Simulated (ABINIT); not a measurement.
**HgS: single point with LDA**

Crystal: HgS.

```
CELL_PARAMETERS angstrom
0.00000 2.90546 2.90546
2.90546 0.00000 2.90546
2.90546 2.90546 0.00000
ATOMIC_POSITIONS crystal
Hg 0.00000 0.00000 0.00000
S 0.75000 0.75000 0.75000
```

Measurements of this composition are mostly on another form, of space group No. 152.

The cell isn't the ideal one: cell relaxed.

```
Program             : ABINIT 10.8.3 (patched build)
Task                : single point
Functional          : LDA
Potentials or basis : PseudoDojo NC SR LDA v0.4.1 standard
Cutoff              : 816 eV
k mesh              : 6 × 6 × 6
Occupations         : fermi-dirac, width 0.05 eV
Spin                : no spin polarisation
```

| Item | Value |
| --- | --- |
| Pressure | -0.1 GPa |
| Band gap on the k mesh | none (metal or under the smearing width) |
| Valence electrons inside the program's atomic spheres | Hg 16.53; S 3.87 |

Levels at points of the mesh, in eV from the Fermi level:
```csv
k point,band 11,band 12,band 13,band 14,band 15,band 16
"(0.00, 0.00, 0.00)",-0.69,-0.04,-0.04,-0.04,5.77,5.77
"(0.50, 0.00, 0.00)",-5.82,-1.07,-1.07,1.38,6.54,6.54
"(0.50, 0.50, 0.00)",-5.09,-2.50,-2.50,3.07,3.12,8.22
```

Run time: 25 s on 1 thread of Intel(R) Xeon(R) Platinum 8375C CPU @ 2.90GHz (Ice Lake), with other jobs on the host, peak memory 0.07 GiB.

The run has no spin-orbit coupling, so splittings on Hg are missing.
